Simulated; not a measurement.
Computed with an electronic-structure code, DFT PBE, scalar-relativistic, plane waves, PAW. All cells share a 420 eV cutoff and Γ-centred k meshes spaced about 0.3 Å⁻¹ or finer (0.25 for metals, 2π included). No spin polarisation.

All energies are static (0 K, no zero-point motion).

Two relaxed structures of SiMo3:

A.

```cif
data_structure
_symmetry_space_group_name_H-M 'P6_3/mmc'
_symmetry_Int_Tables_number 194
_cell_length_a 5.4216
_cell_length_b 5.4216
_cell_length_c 4.7067
_cell_angle_alpha 90.000
_cell_angle_beta 90.000
_cell_angle_gamma 120.000
_cell_volume 119.81
loop_
_atom_site_label
_atom_site_type_symbol
_atom_site_symmetry_multiplicity
_atom_site_Wyckoff_symbol
_atom_site_fract_x
_atom_site_fract_y
_atom_site_fract_z
_atom_site_occupancy
Si1 Si 2 c 0.33333 0.66667 0.25000 1
Mo1 Mo 6 h 0.66571 0.83285 0.75000 1
```

B.

```cif
data_structure
_symmetry_space_group_name_H-M 'Pm-3n'
_symmetry_Int_Tables_number 223
_cell_length_a 4.9064
_cell_length_b 4.9064
_cell_length_c 4.9064
_cell_angle_alpha 90.000
_cell_angle_beta 90.000
_cell_angle_gamma 90.000
_cell_volume 118.11
loop_
_atom_site_label
_atom_site_type_symbol
_atom_site_symmetry_multiplicity
_atom_site_Wyckoff_symbol
_atom_site_fract_x
_atom_site_fract_y
_atom_site_fract_z
_atom_site_occupancy
Si1 Si 2 a 0.50000 0.50000 0.50000 1
Mo1 Mo 6 c 0.00000 0.50000 0.75000 1
```

Question: Which is lower in energy, and by how much?

Answer: B is lower, by 231 meV/atom. A has the Ni3Sn (D0_19) type, space group P6_3/mmc (No. 194), 15.0 Å³/atom and no gap on its mesh; B has the A15 type, space group Pm-3n (No. 223), 14.8 Å³/atom and no gap. In A, Si is surrounded by 12 Mo at 2.71–2.82 Å; Mo is surrounded by 8 Mo at 2.70–2.83 Å and 4 Si at 2.71–2.82 Å. In B, Si is surrounded by 12 Mo at 2.74 Å; around Mo lie 2 Mo at 2.45 Å, 4 Si at 2.74 Å and 8 Mo at 3.00 Å. Both come from trial cells of a structure search. B has the structure into which a cell as deposited in COD relaxes.

Trial moments fell under 0.15 μB along the way in P6_3/mmc and Pm-3n; another start might hold them. With atoms moved at random, B came back. A had no clear such test and can be a saddle point.

Wall-clock times, where recorded: PBE single point (2 runs, 8 atoms), 20 to 46 s each on one thread; PBE cell relaxation (3 runs, 8 atoms), 53 to 86 s each on one thread; PBE phonon run, 6.5 min on 3 threads. They ran on Intel Xeon at 2.7 GHz. Launch command of the longest: `dft run input.yaml --threads 3 --pin off --max-ram 7680MiB --backend cpu --events-out ev --progress --plain --runs-dir out`. This isn't a like-for-like benchmark. The hosts were shared, and the program was a development build.
